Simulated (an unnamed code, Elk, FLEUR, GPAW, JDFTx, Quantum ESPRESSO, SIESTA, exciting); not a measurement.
# BP: 12 runs at one level of theory

```
P B
1.0
     0.00000    2.26900    2.26900
     2.26900    0.00000    2.26900
     2.26900    2.26900    0.00000
P B
1 1
Direct
  0.75000 0.75000 0.75000
  0.00000 0.00000 0.00000
```

Alike in all runs: task band structure; functional LDA; k mesh 10 × 10 × 10; occupations fermi-dirac, width 0.05 eV; no spin polarisation; no spin-orbit coupling. LDA stands for any of its common fits. Pressure is positive in compression and, in plane waves, holds the error of the finite cutoff, which the unnamed code's Pulay term estimates and takes out. Gaps are the smaller of the mesh's and the band path's.

| program and potentials | plane-wave cutoff (eV) | notes | band gap (eV) | pressure (GPa) |
| --- | --- | --- | --- | --- |
| FLEUR, all-electron, FLAPW | - | - | 1.19 | - |
| Elk, all-electron APW+lo | - | - | 1.19 | - |
| SIESTA, files PseudoDojo sr-lda-0.4.1-standard, DZP (energy shift 0.003 Ry) | - | atomic basis | 1.22 | -2.18 |
| Quantum ESPRESSO, PseudoDojo 0.4.1 SR LDA standard | 1034 | - | 1.20 | -5.59 |
| JDFTx, PseudoDojo-SR-LDA-0.4.1-standard | 1034 | - | 1.20 | - |
| exciting, all-electron LAPW+lo, shipped species files, valence relativity iora* | - | - | 1.19 | - |
| GPAW, PAW data sets generated for this functional | 800 | - | 1.19 | -5.02 |
| SIESTA, files PseudoDojo sr-lda-0.4.1-standard, DZP (energy shift 0.002 Ry) | - | atomic basis | 1.23 | -2.15 |
| JDFTx, PseudoDojo-SR-LDA-0.4.1-standard with smoothed tails | 1034 | - | 1.20 | - |
| unnamed code, all-electron LAPW, scalar-relativistic | - | - | 1.19 | -5.24 |
| GPAW, the program's PAW data sets (release 1.2.1) made for this functional | 800 | - | 1.19 | -5.02 |
| unnamed code, JTH PAW LDA | 870 | - | 1.19 | -5.31 |

The band gap spans 1.19 (GPAW, PAW data sets generated for this functional) to 1.23 eV (SIESTA, files PseudoDojo sr-lda-0.4.1-standard, DZP (energy shift 0.002 Ry)), with all-electron results at 1.19. The pressure spans -5.59 (Quantum ESPRESSO, PseudoDojo 0.4.1 SR LDA standard) to -2.15 GPa (SIESTA, files PseudoDojo sr-lda-0.4.1-standard, DZP (energy shift 0.002 Ry)), with all-electron results at -5.24. The paths' points differ, which is worth about 0.01 eV. Rows in atomic bases carry the error of their basis and grid, which can be large.

The functional is the same throughout but for its coding, so the spread measures potentials, basis and numerics; runs on potential files found faulty are left out.

The gap of BP is almost independent of how the core and the basis are treated, as expected for a covalent semiconductor whose band edges are made of B and P sp states, with no shallow d shell to complicate the potentials. This agreement does not make the value accurate: 1.19 eV is well below the measured indirect gap, mainly because the Kohn-Sham gap in LDA lacks the derivative discontinuity of the exchange-correlation potential.

The pressure is negative in every run that reports it, so the cell is stretched relative to the LDA equilibrium and would contract on relaxation, in line with the usual LDA overbinding. Pressure is also the more sensitive test. The two SIESTA runs give only about half the tension found elsewhere, while Quantum ESPRESSO, with the same family of potentials, stays close to the all-electron value. This suggests that the localised basis or the real-space grid, rather than the pseudopotentials, causes the deviation. How far the gap would shift at the relaxed LDA volume remains open.

Time and hardware: LDA band structure in the unnamed code (2 runs), 3.8 to 5.7 s each on 1 to 2 threads. The hosts were shared, so the times are rough. The unnamed code was a development build. The version of Quantum ESPRESSO was 7.5.
